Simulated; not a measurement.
# Th2CuP3O12: ¹⁷O NMR of the central transition

Cell: a structure deposited in the COD, ions relaxed with PBE at fixed cell.

```cif
data_Th2CuP3O12
_symmetry_space_group_name_H-M 'C2/c'
_symmetry_Int_Tables_number 15
_cell_length_a 22.0251
_cell_length_b 6.7420
_cell_length_c 7.0190
_cell_angle_alpha 90.000
_cell_angle_beta 108.562
_cell_angle_gamma 90.000
loop_
_atom_site_label
_atom_site_type_symbol
_atom_site_symmetry_multiplicity
_atom_site_Wyckoff_symbol
_atom_site_fract_x
_atom_site_fract_y
_atom_site_fract_z
Th Th 8 f 0.3600 0.6440 0.3746
Cu Cu 4 b 0.5000 0.0000 0.0000
P7 P 8 f 0.6812 0.1794 0.1682
P11 P 4 e 0.5000 0.6416 0.2500
O13 O 8 f 0.6443 0.9844 0.1090
O17 O 8 f 0.6506 0.3134 0.2967
O21 O 8 f 0.7515 0.1408 0.2871
O25 O 8 f 0.6735 0.3120 0.9807
O29 O 8 f 0.4641 0.7784 0.3596
O33 O 8 f 0.9470 0.0152 0.1096
```

One atom of each set is listed; the run and its k-mesh use a cell of 36 atoms with edges of 11.52, 11.52, 7.02 Å.

Method: Kohn–Sham DFT, PBE, plane waves and PAW, scalar-relativistic, 420 eV cutoff, Γ-centred 3×3×3 k-points, Fermi–Dirac smearing 0.02 eV.

¹⁷O has I = 5/2 and Q = -25.58 mb (Pyykkö 2018); at 14.1 T its Larmor frequency is ν₀ = 81.4 MHz. Only the quadrupole interaction is simulated: positions count from each site's isotropic chemical shift, and J coupling is left out, as are shift anisotropy and dipolar coupling, which fast spinning averages.

Question: Simulate the second-order pattern (fast magic-angle spinning, Gaussian broadening 0.3 kHz) of site O25 (1 P at 1.56 Å; also 2 Th at 2.38–2.66 Å).

Answer: The calculation gives C_Q = -5.50 MHz and η = 0.44, so ν_Q = 0.825 MHz and the centre of gravity lies at -29.2 ppm (-2.38 kHz).

| offset (kHz) | height |
| --- | --- |
| -6.058 | 0 |
| -5.900 | 1 |
| -5.741 | 5 |
| -5.583 | 8 |
| -5.425 | 9 |
| -5.267 | 9 |
| -5.109 | 10 |
| -4.951 | 10 |
| -4.792 | 10 |
| -4.634 | 12 |
| -4.476 | 18 |
| -4.318 | 29 |
| -4.160 | 35 |
| -4.002 | 38 |
| -3.843 | 41 |
| -3.685 | 45 |
| -3.527 | 51 |
| -3.369 | 68 |
| -3.211 | 95 |
| -3.053 | 98 |
| -2.894 | 84 |
| -2.736 | 75 |
| -2.578 | 72 |
| -2.420 | 71 |
| -2.262 | 72 |
| -2.104 | 75 |
| -1.946 | 82 |
| -1.787 | 95 |
| -1.629 | 100 |
| -1.471 | 87 |
| -1.313 | 73 |
| -1.155 | 65 |
| -0.997 | 60 |
| -0.838 | 56 |
| -0.680 | 52 |
| -0.522 | 48 |
| -0.364 | 38 |
| -0.206 | 18 |
| -0.048 | 3 |
| 0.111 | 0 |

At O25 V_zz points along its bond to P (within 5°).

Without spin–orbit coupling the gradients at and beside Th can be off by some per cent, at some sites by more.

Timing: a run of the calculation behind this (36 atoms in its input) took 9.9 min on one thread of Arm Neoverse V1. Launch command: `dft run input.yaml --threads 1 --pin off --max-ram 3072MiB --backend cpu --events-out ev --progress --plain --runs-dir out`. The host was shared, and the program was a development build.
